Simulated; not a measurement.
## LiPb under strain

The calculation used DFT PBE, scalar-relativistic, plane waves, PAW. Run with 420 eV cutoff, 12×12×12 k-mesh, Gaussian smearing of 0.10 eV, no spin polarisation.

Reference structure (relaxed):

```xyz
2
Lattice="3.5761 0.0000 0.0000 0.0000 3.5761 0.0000 0.0000 0.0000 3.5761" Properties=species:S:1:pos:R:3 pbc="T T T"
Li    1.7881    1.7881    1.7881
Pb    0.0000    0.0000    0.0000
```

Deformation: c alone is stretched, the rest of the cell is held and the atoms relax, all within the symmetry that the strain leaves. Energies are extrapolated to zero smearing. Stress is positive in compression, on the Cartesian axes of the cell above.

Spin–orbit coupling is left out, which can shift energies with elements as heavy as these.

Strains computed: -4.5, -3.0, -1.5, +1.5, +3.0, +4.5 %.

At which strain does the energy stand 6.0 meV/atom over the relaxed crystal with σxx = 1.32, σyy = 1.32, σzz = 2.15 GPa?

-4.5 %.

Run times: 7 of the runs behind this (PBE single point; inputs of 2 atoms) took 2.9 to 7.2 s of wall time each (median 6.4 s), on one thread (processor not recorded). The program was a development build.
